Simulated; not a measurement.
The system is AlIr.

```xyz
2
Lattice="2.9946 0.0000 0.0000 0.0000 2.9946 0.0000 0.0000 0.0000 2.9946" Properties=species:S:1:pos:R:3 pbc="T T T"
Ir    1.4973    1.4973    1.4973
Al    0.0000    0.0000    0.0000
```

The cell comes from a database or a generator and needn't be the stable form of this composition.

Base run:

```yaml
Program: an electronic-structure code
Functional: r2SCAN
Potentials_or_basis: all-electron LAPW, scalar-relativistic
Cutoff: 247 eV (chosen from the basis error)
Basis_error_allowed: 0.001 eV/atom
k_mesh: 9 × 9 × 9
Occupations: fermi-dirac, width 0.05 eV
Spin: no spin polarisation
```

Its results: pressure -0.4 GPa.

Problem. The run is repeated on the same cell with these changes: functional from r2SCAN to PBEsol. What comes out?

Solution. Pressure -1.5 GPa.

Timing: of two timed runs behind this (inputs of 2 atoms), the shorter took 23 s of wall time and the longer 29 s, on one thread of Arm Neoverse N1. The hosts were shared with other jobs. The program was a development build.
